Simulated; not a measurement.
(001) slab cut from the bulk of Ca4Sb2O, I4/mmm (No. 139); the slab's formula is Ca4Sb2O:

```yaml
crystal:
  lattice:
    - [4.70123, 0.00000, 0.00000]
    - [0.00000, 4.70123, 0.00000]
    - [0.00000, 0.00000, 28.60273]
  atoms:
    - { symbol: Ca, position: [0.00000, 0.00000, 0.26221] }
    - { symbol: Sb, position: [0.50000, 0.50000, 0.27704] }
    - { symbol: Ca, position: [0.00000, 0.50000, 0.35689] }
    - { symbol: Ca, position: [0.50000, 0.00000, 0.35689] }
    - { symbol: O, position: [0.00000, 0.00000, 0.35689] }
    - { symbol: Sb, position: [0.50000, 0.50000, 0.43674] }
    - { symbol: Ca, position: [0.00000, 0.00000, 0.45157] }
    - { symbol: Ca, position: [0.50000, 0.50000, 0.54843] }
    - { symbol: Sb, position: [0.00000, 0.00000, 0.56326] }
    - { symbol: Ca, position: [0.50000, 0.00000, 0.64311] }
    - { symbol: Ca, position: [0.00000, 0.50000, 0.64311] }
    - { symbol: O, position: [0.50000, 0.50000, 0.64311] }
    - { symbol: Sb, position: [0.00000, 0.00000, 0.72296] }
    - { symbol: Ca, position: [0.50000, 0.50000, 0.73779] }
```

Level of theory: DFT PBE, scalar-relativistic, plane waves, PAW. Plane waves to 420 eV, a k mesh through Γ of 6×6×1 on the computed 14-atom cell and Gaussian smearing (0.05 eV); no spin polarisation. A dipole correction removes the field between periodic images along c.

(1) What forces act on the atoms?

## Answers

(1)
| atom | Fx (eV/Å) | Fy (eV/Å) | Fz (eV/Å) |
| --- | --- | --- | --- |
| Ca1 | 0.000 | 0.000 | 0.434 |
| Sb2 | 0.000 | 0.000 | -0.377 |
| Ca3 | 0.000 | 0.000 | 0.019 |
| Ca4 | 0.000 | 0.000 | 0.019 |
| O5 | 0.000 | 0.000 | -0.133 |
| Sb6 | 0.000 | 0.000 | 0.021 |
| Ca7 | 0.000 | 0.000 | 0.019 |
| Ca8 | 0.000 | 0.000 | -0.019 |
| Sb9 | 0.000 | 0.000 | -0.021 |
| Ca10 | 0.000 | 0.000 | -0.019 |
| Ca11 | 0.000 | 0.000 | -0.019 |
| O12 | 0.000 | 0.000 | 0.133 |
| Sb13 | 0.000 | 0.000 | 0.377 |
| Ca14 | 0.000 | 0.000 | -0.434 |

Wall-clock times: PBE cell relaxation (7 atoms), 44 s on 4 threads of Arm Neoverse V1; PBE single point (14 atoms), 78 s on one thread (processor not recorded). Each time covers all that its run computed. Some hosts were shared with other jobs. The program was a development build.
